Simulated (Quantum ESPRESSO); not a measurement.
# LaN (P4/nmm) in Quantum ESPRESSO: settings compared

Aim: see how the results for LaN move with the level of theory and the settings. Levels: LDA, PBEsol, WC. Tasks: dielectric tensor.

All numbers are computed with Quantum ESPRESSO 7.5; they aren't measurements. Logs are shortened: lines on timing, memory, paths and dates and some standing lists are left out, and cuts for length are marked.

**1. The structure**

Symmetry: P4/nmm, No. 129, tetragonal system. The conventional cell has a = 4.458 Å, b = 4.458 Å, c = 3.756 Å, α = 90.00°, β = 90.00°, γ = 90.00°. La (site symmetry 4mm) is surrounded by 4 N at 2.44 Å. N (site symmetry -4m2) has 4 La at 2.44 Å as nearest neighbours.

The cell comes from a database or a generator and needn't be the stable form of this composition.

**2. Dielectric tensor, LDA**

pw.in

```
&CONTROL
  calculation = 'scf'
  prefix = 'pwscf'
  outdir = './tmp'
  pseudo_dir = './pseudo'
  tprnfor = .true.
  tstress = .true.
  disk_io = 'low'
/
&SYSTEM
  ibrav = 0
  celldm(1) = 8
  nat = 4
  ntyp = 2
  ecutwfc = 45
  ecutrho = 360
  nbnd = 24
  occupations = 'smearing'
  smearing = 'fd'
  degauss = 0.00367493
/
&ELECTRONS
  conv_thr = 8d-10
  electron_maxstep = 120
  mixing_beta = 0.5
/
ATOMIC_SPECIES
La   138.9055 la_lda_v1.uspp.F.UPF
N     14.0070 n_lda_v1.2.uspp.F.UPF
CELL_PARAMETERS alat
  1.0531644475940   0.0000000000000   0.0000000000000
  0.0000000000000   1.0531644475940   0.0000000000000
  0.0000000000000   0.0000000000000   0.8872521630302
ATOMIC_POSITIONS crystal
La     0.0000000000    0.5000000000    0.7385100000
La     0.5000000000    0.0000000000    0.2614900000
N      0.0000000000    0.0000000000    0.0000000000
N      0.5000000000    0.5000000000    0.0000000000
K_POINTS automatic
6 6 6 1 1 1
```

gamma.in

```
&CONTROL
  calculation = 'bands'
  prefix = 'pwscf'
  outdir = './tmp'
  pseudo_dir = './pseudo'
  disk_io = 'low'
  verbosity = 'high'
/
&SYSTEM
  ibrav = 0
  celldm(1) = 8
  nat = 4
  ntyp = 2
  ecutwfc = 45
  ecutrho = 360
  nbnd = 24
  occupations = 'smearing'
  smearing = 'fd'
  degauss = 0.00367493
/
&ELECTRONS
  conv_thr = 1d-08
  electron_maxstep = 120
  mixing_beta = 0.5
  diago_full_acc = .true.
  startingwfc = 'random'
/
ATOMIC_SPECIES
La   138.9055 la_lda_v1.uspp.F.UPF
N     14.0070 n_lda_v1.2.uspp.F.UPF
CELL_PARAMETERS alat
  1.0531644475940   0.0000000000000   0.0000000000000
  0.0000000000000   1.0531644475940   0.0000000000000
  0.0000000000000   0.0000000000000   0.8872521630302
ATOMIC_POSITIONS crystal
La     0.0000000000    0.5000000000    0.7385100000
La     0.5000000000    0.0000000000    0.2614900000
N      0.0000000000    0.0000000000    0.0000000000
N      0.5000000000    0.5000000000    0.0000000000
K_POINTS crystal
1
0.0 0.0 0.0 1
```

scf2.in

```
&CONTROL
  calculation = 'scf'
  prefix = 'pwscf'
  outdir = './tmp'
  pseudo_dir = './pseudo'
  tprnfor = .true.
  tstress = .true.
  disk_io = 'low'
/
&SYSTEM
  ibrav = 0
  celldm(1) = 8
  nat = 4
  ntyp = 2
  ecutwfc = 45
  ecutrho = 360
  nbnd = 24
  occupations = 'fixed'
/
&ELECTRONS
  conv_thr = 1d-13
  electron_maxstep = 120
  mixing_beta = 0.5
  startingpot = 'file'
/
ATOMIC_SPECIES
La   138.9055 la_lda_v1.uspp.F.UPF
N     14.0070 n_lda_v1.2.uspp.F.UPF
CELL_PARAMETERS alat
  1.0531644475940   0.0000000000000   0.0000000000000
  0.0000000000000   1.0531644475940   0.0000000000000
  0.0000000000000   0.0000000000000   0.8872521630302
ATOMIC_POSITIONS crystal
La     0.0000000000    0.5000000000    0.7385100000
La     0.5000000000    0.0000000000    0.2614900000
N      0.0000000000    0.0000000000    0.0000000000
N      0.5000000000    0.5000000000    0.0000000000
K_POINTS automatic
6 6 6 1 1 1
```

ph.in

```
dielectric of LaN
&INPUTPH
  prefix = 'pwscf'
  outdir = './tmp'
  tr2_ph = 1d-18
  fildyn = 'dyn'
  niter_ph = 90
  alpha_mix(1) = 0.7
  epsil = .true.
  trans = .false.
  zeu = .true.
/
0.0000000000 0.0000000000 0.0000000000
```

Potentials or basis: GBRV 1.5 LDA.

Run with:

```bash
$ OMP_NUM_THREADS=1 pw.x -in pw.in > pw.out
$ OMP_NUM_THREADS=1 pw.x -in gamma.in > gamma.out
$ OMP_NUM_THREADS=1 pw.x -in scf2.in > scf2.out
$ OMP_NUM_THREADS=1 ph.x -in ph.in > ph.out
```

pw.out:

```text
This program is part of the open-source Quantum ESPRESSO suite
     for quantum simulation of materials; please cite
[... 9 lines left out ...]
     --------------------
     sticks:   dense  smooth     PW     G-vecs:    dense   smooth      PW
     Sum        2025    1005    293                58099    20515    3285

     Using Slab Decomposition

     bravais-lattice index     =            0
     lattice parameter (alat)  =       8.0000  a.u.
     unit-cell volume          =     503.8594 (a.u.)^3
     number of atoms/cell      =            4
     number of atomic types    =            2
     number of electrons       =        32.00
     number of Kohn-Sham states=           24
     kinetic-energy cutoff     =      45.0000  Ry
     charge density cutoff     =     360.0000  Ry
     scf convergence threshold =      8.0E-10
     mixing beta               =       0.5000
     number of iterations used =            8  plain     mixing
     Exchange-correlation= SLA  PZ   NOGX NOGC
                           (   1   1   0   0   0   0   0)

     celldm(1)=   8.000000  celldm(2)=   0.000000  celldm(3)=   0.000000
     celldm(4)=   0.000000  celldm(5)=   0.000000  celldm(6)=   0.000000

     crystal axes: (cart. coord. in units of alat)
               a(1) = (   1.053164   0.000000   0.000000 )
               a(2) = (   0.000000   1.053164   0.000000 )
               a(3) = (   0.000000   0.000000   0.887252 )

     reciprocal axes: (cart. coord. in units 2 pi/alat)
               b(1) = (  0.949519  0.000000  0.000000 )
               b(2) = (  0.000000  0.949519  0.000000 )
               b(3) = (  0.000000  0.000000  1.127075 )

     PseudoPot. # 1 for La read from file:
     la_lda_v1.uspp.F.UPF
     Pseudo is Ultrasoft + core correction, Zval = 11.0
     Generated by new atomic code, or converted to UPF format
     Using radial grid of  995 points,  8 beta functions with:
                l(1) =   0
                l(2) =   0
                l(3) =   1
                l(4) =   1
                l(5) =   2
                l(6) =   2
                l(7) =   3
                l(8) =   3
     Q(r) pseudized with  8 coefficients,  rinner =    1.700   1.700   1.700
                                                       1.700   1.700   1.700
                                                       1.700

     PseudoPot. # 2 for N  read from file:
     n_lda_v1.2.uspp.F.UPF
     Pseudo is Ultrasoft + core correction, Zval =  5.0
     Generated by new atomic code, or converted to UPF format
     Using radial grid of  729 points,  4 beta functions with:
                l(1) =   0
                l(2) =   0
                l(3) =   1
                l(4) =   1
     Q(r) pseudized with  8 coefficients,  rinner =    0.900   0.900   0.900

     atomic species   valence    mass     pseudopotential
     La               11.00   138.90550     La( 1.00)
     N                 5.00    14.00700     N ( 1.00)

     16 Sym. Ops., with inversion, found ( 8 have fractional translation)

   Cartesian axes

     site n.     atom                  positions (alat units)
         1        La     tau(   1) = (   0.0000000   0.5265822   0.6552446  )
         2        La     tau(   2) = (   0.5265822   0.0000000   0.2320076  )
         3        N      tau(   3) = (   0.0000000   0.0000000   0.0000000  )
         4        N      tau(   4) = (   0.5265822   0.5265822   0.0000000  )

     number of k points=    18  Fermi-Dirac smearing, width (Ry)=  0.0037
                       cart. coord. in units 2pi/alat
        k(    1) = (   0.0791266   0.0791266   0.0939229), wk =   0.0740741
        k(    2) = (   0.0791266   0.0791266   0.2817688), wk =   0.0740741
        k(    3) = (   0.0791266   0.0791266   0.4696147), wk =   0.0740741
        k(    4) = (   0.0791266   0.2373798   0.0939229), wk =   0.1481481
        k(    5) = (   0.0791266   0.2373798   0.2817688), wk =   0.1481481
        k(    6) = (   0.0791266   0.2373798   0.4696147), wk =   0.1481481
[... 10 lines left out ...]
        k(   17) = (   0.3956331   0.3956331   0.2817688), wk =   0.0740741
        k(   18) = (   0.3956331   0.3956331   0.4696147), wk =   0.0740741

     Dense  grid:    58099 G-vectors     FFT dimensions: (  54,  54,  45)

     Smooth grid:    20515 G-vectors     FFT dimensions: (  36,  36,  32)

     Check: negative core charge=   -0.000001

     Initial potential from superposition of free atoms

     starting charge      31.9427, renormalised to      32.0000

     negative rho (up, down):  1.653E-01 0.000E+00
     Starting wfcs are   48 randomized atomic wfcs

     Self-consistent Calculation

     iteration #  1     ecut=    45.00 Ry     beta= 0.50
     Davidson diagonalization with overlap
     ethr =  1.00E-02,  avg # of iterations =  2.0

     negative rho (up, down):  1.589E-01 0.000E+00

     total energy              =    -244.22237081 Ry
     estimated scf accuracy    <       2.00005896 Ry

     iteration #  2     ecut=    45.00 Ry     beta= 0.50
     Davidson diagonalization with overlap
     ethr =  6.25E-03,  avg # of iterations =  4.3

     negative rho (up, down):  1.148E-01 0.000E+00

     total energy              =    -244.52785095 Ry
     estimated scf accuracy    <       3.46167923 Ry

     iteration #  3     ecut=    45.00 Ry     beta= 0.50
     Davidson diagonalization with overlap
     ethr =  6.25E-03,  avg # of iterations =  3.8

     negative rho (up, down):  1.121E-01 0.000E+00

     total energy              =    -245.07521291 Ry
     estimated scf accuracy    <       0.03155425 Ry

     iteration #  4     ecut=    45.00 Ry     beta= 0.50
     Davidson diagonalization with overlap
     ethr =  9.86E-05,  avg # of iterations =  5.6
[... 15 lines left out ...]
     iteration #  6     ecut=    45.00 Ry     beta= 0.50
     Davidson diagonalization with overlap
     ethr =  7.77E-05,  avg # of iterations =  1.1

     negative rho (up, down):  1.086E-01 0.000E+00

     total energy              =    -245.10492778 Ry
     estimated scf accuracy    <       0.00645886 Ry

     iteration #  7     ecut=    45.00 Ry     beta= 0.50
     Davidson diagonalization with overlap
     ethr =  2.02E-05,  avg # of iterations =  2.3

     negative rho (up, down):  1.082E-01 0.000E+00

     total energy              =    -245.10529641 Ry
     estimated scf accuracy    <       0.00098476 Ry

     iteration #  8     ecut=    45.00 Ry     beta= 0.50
     Davidson diagonalization with overlap
     c_bands:  1 eigenvalues not converged
     c_bands:  2 eigenvalues not converged
     c_bands:  2 eigenvalues not converged
     ethr =  3.08E-06,  avg # of iterations = 12.3

     negative rho (up, down):  1.085E-01 0.000E+00

     total energy              =    -245.10586967 Ry
     estimated scf accuracy    <       0.00075344 Ry

     iteration #  9     ecut=    45.00 Ry     beta= 0.50
     Davidson diagonalization with overlap
     ethr =  2.35E-06,  avg # of iterations =  3.4

     negative rho (up, down):  1.088E-01 0.000E+00

     total energy              =    -245.10579685 Ry
     estimated scf accuracy    <       0.00029819 Ry

     iteration # 10     ecut=    45.00 Ry     beta= 0.50
     Davidson diagonalization with overlap
     ethr =  9.32E-07,  avg # of iterations =  2.8

     negative rho (up, down):  1.089E-01 0.000E+00

     total energy              =    -245.10585408 Ry
     estimated scf accuracy    <       0.00000201 Ry

     iteration # 11     ecut=    45.00 Ry     beta= 0.50
     Davidson diagonalization with overlap
     ethr =  6.27E-09,  avg # of iterations =  5.1

     negative rho (up, down):  1.089E-01 0.000E+00
[... 17 lines left out ...]
     negative rho (up, down):  1.089E-01 0.000E+00

     total energy              =    -245.10585877 Ry
     estimated scf accuracy    <       0.00000001 Ry

     iteration # 14     ecut=    45.00 Ry     beta= 0.50
     Davidson diagonalization with overlap
     ethr =  1.07E-11,  avg # of iterations =  4.7

     negative rho (up, down):  1.089E-01 0.000E+00

     total energy              =    -245.10585877 Ry
     estimated scf accuracy    <          2.4E-09 Ry

     iteration # 15     ecut=    45.00 Ry     beta= 0.50
     Davidson diagonalization with overlap
     ethr =  7.58E-12,  avg # of iterations =  3.7

     negative rho (up, down):  1.089E-01 0.000E+00

     End of self-consistent calculation

          k = 0.0791 0.0791 0.0939 (  2570 PWs)   bands (ev):

   -19.6839 -19.3246  -4.0219  -3.8896  -3.7417  -2.9523  -2.7246  -2.6781
    -0.1229   0.6555   8.9247  10.1742  10.3942  10.5292  11.0150  11.4701
    13.5197  13.6785  14.5160  14.6440  15.0575  15.2230  15.3234  15.3528

          k = 0.0791 0.0791 0.2818 (  2560 PWs)   bands (ev):

   -19.6079 -19.3425  -4.1937  -3.8271  -3.6121  -3.3085  -2.8631  -2.8302
    -0.0410   0.9118   8.9565   9.3981  10.0079  10.1759  10.7998  11.0342
    13.8695  14.2030  15.1031  15.1100  15.2536  15.4328  15.4639  15.5431

          k = 0.0791 0.0791 0.4696 (  2546 PWs)   bands (ev):

   -19.4950 -19.3967  -4.4726  -3.7692  -3.5040  -3.2813  -3.1312  -3.0233
     0.0446   1.1251   8.6857   8.8571   9.8232   9.8975  10.4141  10.5933
    14.3669  14.9138  15.0431  15.4257  15.4419  15.6100  15.6272  15.7931

          k = 0.0791 0.2374 0.0939 (  2564 PWs)   bands (ev):

   -19.6309 -19.3672  -4.2905  -3.9463  -3.6378  -3.2131  -2.8514  -2.7428
     0.4825   1.1530   9.2832   9.8989  10.1889  10.3525  10.6945  11.4252
    13.9337  13.9811  14.0607  14.6890  14.7485  15.2098  15.3081  15.4663

          k = 0.0791 0.2374 0.2818 (  2567 PWs)   bands (ev):

   -19.5665 -19.3717  -4.4018  -4.0567  -3.6402  -3.2541  -2.9772  -2.8234
     0.5065   1.1792   9.0560   9.3586   9.9172  10.3689  10.4699  11.1837
    14.3260  14.4372  14.7480  15.0745  15.1422  15.3613  15.4619  15.5154
[... 57 lines left out ...]
   -19.4348 -19.4153  -4.6665  -4.4693  -3.7695  -3.4401  -3.1524  -3.0319
     1.4729   1.5723   8.9999   9.3463  10.1120  10.3060  10.6377  11.0459
    14.5840  14.7727  14.8635  15.0855  15.3330  15.4228  15.4653  15.4743

          k = 0.3956 0.3956 0.0939 (  2581 PWs)   bands (ev):

   -19.4917 -19.4656  -5.0770  -5.0338  -3.1136  -3.0310  -2.7191  -2.6537
     1.9325   2.0161   8.8520   8.9376  10.1524  10.3028  10.8064  11.2395
    13.5234  13.6796  14.2976  14.3043  15.2547  15.3186  15.5015  15.5130

          k = 0.3956 0.3956 0.2818 (  2579 PWs)   bands (ev):

   -19.4582 -19.4390  -4.8235  -4.8227  -3.5303  -3.3728  -2.9400  -2.8958
     1.9210   1.9750   9.2895   9.4745   9.9842  10.3894  10.6807  11.1088
    14.1091  14.2261  14.5694  14.7012  15.2003  15.2547  15.4907  15.4973

          k = 0.3956 0.3956 0.4696 (  2579 PWs)   bands (ev):

   -19.4217 -19.4146  -4.5670  -4.4411  -3.8814  -3.6202  -3.3582  -3.2282
     1.9153   1.9411   9.4860   9.9070   9.9703  10.4163  10.7347  11.0243
    14.4034  14.5070  14.5187  14.8547  15.3473  15.3795  15.3886  15.4438

     the Fermi energy is    12.5795 ev

!    total energy              =    -245.10585877 Ry
     estimated scf accuracy    <          2.2E-10 Ry
     smearing contrib. (-TS)   =      -0.00000000 Ry
     internal energy E=F+TS    =    -245.10585877 Ry

     The total energy is F=E-TS. E is the sum of the following terms:
     one-electron contribution =      -2.42326945 Ry
     hartree contribution      =      20.88638199 Ry
     xc contribution           =    -108.64758696 Ry
     ewald contribution        =    -154.92138435 Ry

     convergence has been achieved in  15 iterations

     negative rho (up, down):  1.089E-01 0.000E+00

     Forces acting on atoms (cartesian axes, Ry/au):

     atom    1 type  1   force =     0.00000000    0.00000000    0.00865698
     atom    2 type  1   force =     0.00000000    0.00000000   -0.00865698
     atom    3 type  2   force =     0.00000000    0.00000000    0.00000000
     atom    4 type  2   force =     0.00000000    0.00000000    0.00000000

     Total force =     0.012243     Total SCF correction =     0.000008

     Computing stress (Cartesian axis) and pressure

     negative rho (up, down):  1.089E-01 0.000E+00
          total   stress  (Ry/bohr**3)                   (kbar)     P=      -62.73
  -0.00046540   0.00000000   0.00000000          -68.46        0.00        0.00
   0.00000000  -0.00046540   0.00000000            0.00      -68.46        0.00
   0.00000000   0.00000000  -0.00034843            0.00        0.00      -51.26

=------------------------------------------------------------------------------=
   JOB DONE.
=------------------------------------------------------------------------------=
```

Run time: 14 min. Hardware: 1 thread of Intel Xeon at 2.50GHz (Skylake/Cascade Lake), shared host; peak memory 0.61 GiB.

Results:

```yaml
Free_energy: -3334.8351 eV
Pressure: -6.3 GPa
Largest_force: 0.223 eV/Å
Electronic_dielectric_tensor_diagonal: 10.69, 10.69, 7.55
Born_charges_mean_of_the_diagonal: La +4.01; N -4.00 e
```

Forces on the atoms (eV/Å):
```
La   0.000  0.000  0.223
La   0.000  0.000 -0.223
N    0.000  0.000  0.000
N    0.000  0.000  0.000
```

Electronic dielectric tensor:
```
10.69  0.00  0.00
 0.00 10.69  0.00
 0.00  0.00  7.55
```

Born effective charge tensors (e):
atom 1, La
```
4.73 0.00 0.00
0.00 4.73 0.00
0.00 0.00 2.56
```
atom 2, La
```
4.73 0.00 0.00
0.00 4.73 0.00
0.00 0.00 2.56
```
atom 3, N
```
-4.71  0.00  0.00
 0.00 -4.71  0.00
 0.00  0.00 -2.56
```
atom 4, N
```
-4.71  0.00  0.00
 0.00 -4.71  0.00
 0.00  0.00 -2.56
```

Caveat: the cell is more than 3 GPa from zero pressure, which shifts response properties. Spin-orbit coupling is left out, which matters for the levels of La.

(Part 1 of 2 ends here.)
